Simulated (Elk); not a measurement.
A run of Elk 11.2.3 (patched build) is set up as follows.

The input run.py:

```python
from ase.io import read
from dftd3.ase import DFTD3
from dftd4.ase import DFTD4
from ase.calculators.elk import ELK, ElkProfile

atoms = read("Zn.cif")
params = {
    'tasks': [[0]],
    'xctype': 20,
    'ngridk': [12, 12, 12],
    'rgkmax': 10.0,
    'gmaxvr': 20.0,
    'lmaxapw': 10,
    'lmaxo': 8,
    'nrmtscf': 1.5,
    'nxlo': 2,
    'lorbcnd': True,
    'nempty': 8,
    'epspot': 1e-06,
    'epsengy': 1e-05,
    'maxscl': 120,
    'stype': 3,
    'swidth': 0.001837466,
    'tforce': True,
}
atoms.calc = ELK(profile=ElkProfile(command="elk", sppath="./"), directory=".", **params)
print("forces (eV/A)")
print(atoms.get_forces().round(5))
print("energy (eV)", atoms.get_potential_energy())
for name, calc in [('D3', DFTD3(method='pbe', damping='d3zero')), ('D3(BJ)', DFTD3(method='pbe', damping='d3bj')), ('D4', DFTD4(method='pbe'))]:
    copy = atoms.copy()
    copy.calc = calc
    print("dispersion", name, "energy (eV)", copy.get_potential_energy())
print("Fermi level (eV)", atoms.calc.get_fermi_level())
```

Potentials or basis: APW+lo converged.

Launch:

```sh
$ OMP_NUM_THREADS=4 python run.py
```

**Question.** What does it give for the bulk modulus?

**Answer.** 62 GPa.

**Question.** Estimate the pressure derivative of the bulk modulus.

**Answer.** 5.0.

**Question.** Predict the equilibrium volume.

**Answer.** 15.36 Å³/atom.

Energy against volume, from the lowest point:
```tsv
volume (Å³/atom)	energy (meV/atom)
14.524	9.58
14.833	3.56
15.142	0.49
15.451	0.00
15.760	1.83
16.069	5.71
16.378	11.37
```

Timing: the PBE equation of state behind this needed 2.1 min on 4 threads of Arm Neoverse N1. The host was shared, so the time is rough.
